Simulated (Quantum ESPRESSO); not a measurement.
NbH2:

```xyz
3
Lattice="0.0000 2.2815 2.2815 2.2815 0.0000 2.2815 2.2815 2.2815 0.0000" Properties=species:S:1:pos:R:3 pbc="T T T"
Nb    0.0000    0.0000    0.0000
H     3.4223    3.4223    3.4223
H     1.1407    1.1407    1.1407
```

| Quantity | Value |
| --- | --- |
| Program | Quantum ESPRESSO 7.5 |
| Task | single point |
| Functional | PBE |
| Potentials or basis | SSSP 1.3 efficiency PBE |
| Cutoff | 816 eV |
| Density cutoff | 6531 eV |
| k mesh | 10 × 10 × 10 |
| Occupations | fermi-dirac, width 0.05 eV |
| Spin | no spin polarisation |

On this cell: pressure -0.5 GPa; largest force zero by symmetry; band gap on the k mesh none (metal or under the smearing width).

The same run follows on a disturbed copy (atoms moved at random, drawn with an rms of 0.05 Å):

```
CELL_PARAMETERS angstrom
0.00000 2.28150 2.28150
2.28150 0.00000 2.28150
2.28150 2.28150 0.00000
ATOMIC_POSITIONS crystal
Nb 0.01677 0.99267 0.00338
H 0.75739 0.73984 0.74949
H 0.24465 0.25261 0.24535
```

**Question.** What does the disturbed cell give?

**Answer.** The energy (extrapolated to zero smearing) moves by +5.2 meV/atom; pressure -0.2 GPa; largest force 0.458 eV/Å; band gap on the k mesh none (metal or under the smearing width).

Forces on the atoms (eV/Å):
```
Nb  -0.063 -0.397 -0.218
H    0.067  0.081  0.108
H   -0.004  0.316  0.110
```

Stress tensor (GPa, compression positive):
```
-0.10  0.01  1.29
 0.01 -0.35 -0.44
 1.29 -0.44 -0.16
```

Timing: of two timed runs behind this (PBE single point; inputs of 3 atoms), the shorter took 11 s of wall time and the longer 70 s, on one thread of Arm Neoverse V2. Launch command: `OMP_NUM_THREADS=1 pw.x -in pw.in > pw.out`. The hosts were shared with other jobs.
